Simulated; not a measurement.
# GaAs: a vibration from a frozen displacement

Method: DFT LDA, scalar-relativistic, plane waves, PAW. Settings: plane waves to 420 eV, k-mesh 10×10×10 (Γ-centred), Gaussian smearing 0.03 eV. No spin polarisation. Energies are free energies at this smearing, counted from the undisturbed cell; pressure is positive in compression.

The undisturbed cell (as given, not relaxed at this level; it stands at -1.9 GPa):

```yaml
crystal:
  lattice:
    - [0.00000, 2.82685, 2.82685]
    - [2.82685, 0.00000, 2.82685]
    - [2.82685, 2.82685, 0.00000]
  atoms:
    - { symbol: Ga, position: [0.00000, 0.00000, 0.00000] }
    - { symbol: As, position: [0.75000, 0.75000, 0.75000] }
```

Every As atom is moved by x along the Cartesian unit vector (0.577, -0.577, -0.577); the cell and all other atoms stay fixed. The cell's volume is 45.18 Å³; the moved atoms weigh 74.922 u together and the others 69.723 u.

| x (Å) | ΔE (meV/cell) | total force on the moved atoms along the move (eV/Å) | pressure (GPa) |
| --- | --- | --- | --- |
| -0.2000 | 142.75 | 1.2580 | -0.9871 |
| -0.1500 | 85.14 | 1.0361 | -1.3206 |
| -0.1000 | 40.13 | 0.7545 | -1.5985 |
| 0.0000 | 0.00 | 0.0000 | -1.8874 |
| 0.0500 | 11.84 | -0.4864 | -1.8105 |
| 0.1000 | 49.94 | -1.0514 | -1.5578 |
| 0.1500 | 118.42 | -1.7024 | -1.0778 |
| 0.2000 | 221.79 | -2.4502 | -0.3322 |

Problem. What frequency belongs to this motion?

Solution. The force constant is k = −dF/dx = 9.000 eV/Å², from the parabola through x = -0.1000, 0 and 0.0500. In every cell the moved atoms swing against the rest, so the mass is μ = m₁m₂/(m₁ + m₂) = 36.114 u, and ν̃ = 521.5 cm⁻¹ × √(|k|/μ) = 260 cm⁻¹, at this cell's pressure of -1.9 GPa. Steps this long are already anharmonic: the energies of the same points give k = 8.508 eV/Å², so the harmonic k is uncertain by that gap or more. To first order in x, and within 1 %, the force on every atom lies along the move and, within each of the two groups, in proportion to the atom's mass, so this is itself a mode at the zone centre of this cell, taken without macroscopic field (the transverse frequency in a polar insulator).

Problem. How far does the harmonic law reach?

Solution. At x = -0.200 Å, kx²/2 = 179.99 meV against the computed 142.75 meV (-20.7 %): the well softens in this direction at large amplitude.

The gap closes along the scan, which can put kinks into the curve.

The scan describes a stiff, nearly harmonic optical vibration with a clear odd anharmonic term. Positive x drives each As atom straight at one Ga neighbour, where short-range repulsion steepens the well; negative x stretches that same bond and the restoring force weakens. The tetrahedral site has no inversion centre, so this cubic term is allowed. It cancels between equal and opposite displacements, and the energies at -0.1000 and 0.1000 Å together give a curvature close to the force-derived 9.000 eV/Å². The lower 8.508 eV/Å² therefore mainly reflects the unequal steps, not a softer harmonic well.

The pressure rises for displacements of either sign, so the distortion costs less energy in a larger cell: the mode has a positive Grüneisen parameter. The cell is under tension, which probably contributes to 260 cm⁻¹ lying slightly below the measured transverse optical frequency. By cubic symmetry the harmonic result holds for any direction of the motion, but the asymmetry does not, and it vanishes along a cube axis.

Timing: 8 of the runs behind this (LDA single point; inputs of 2 atoms) needed 3.4 to 8.6 s of wall time each (median 6.2 s), on one thread (processor not recorded). Launch command: `dft run input.yaml --threads 1 --pin off --max-ram 1228MiB --backend cpu --events-out ev --progress --plain --runs-dir out`. The program was a development build.
